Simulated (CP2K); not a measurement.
Crystal: SiRu.

```xyz
2
Lattice="2.9161 0.0000 0.0000 0.0000 2.9161 0.0000 0.0000 0.0000 2.9161" Properties=species:S:1:pos:R:3 pbc="T T T"
Ru    0.0000    0.0000    0.0000
Si    1.4581    1.4581    1.4581
```

The cell comes from a database or a generator and needn't be the stable form of this composition.

Base run:

```yaml
Program: CP2K 2026.2
Functional: r2SCAN
Potentials_or_basis: POTENTIAL_UZH Ru GTH-PBE-q16, Si GTH-PBE-q4; TZVP-MOLOPT-PBE-GTH basis
Density_cutoff: 9184 eV
k_mesh: 9 × 9 × 9
Occupations: fermi-dirac, width 0.05 eV
Spin: no spin polarisation
```

Its results: band gap on the k mesh none (metal or under the smearing width); pressure 2.2 GPa.

Question: After a change of settings the same cell gave: band gap on the k mesh none (metal or under the smearing width); pressure -0.4 GPa. Which change was it?
A. functional from r2SCAN to LDA
B. functional from r2SCAN to PW91
C. functional from r2SCAN to PBEsol
D. functional from r2SCAN to WC

Answer: A.

Caveats: the potentials were made for another functional, which shifts forces and pressure; the basis of atomic orbitals isn't converged, which shifts pressures, moduli and gaps.

Cost: 7 timed runs behind this (inputs of 2 atoms) needed 42 s to 1.7 min of wall time each (median 46 s), on one thread of Intel Xeon 6975P-C (Granite Rapids). For example: PBE single point, 42 s; r2SCAN band structure, 1.7 min. The times give a sense of scale, and aren't a controlled comparison. The hosts were shared with other jobs, which can slow a run.
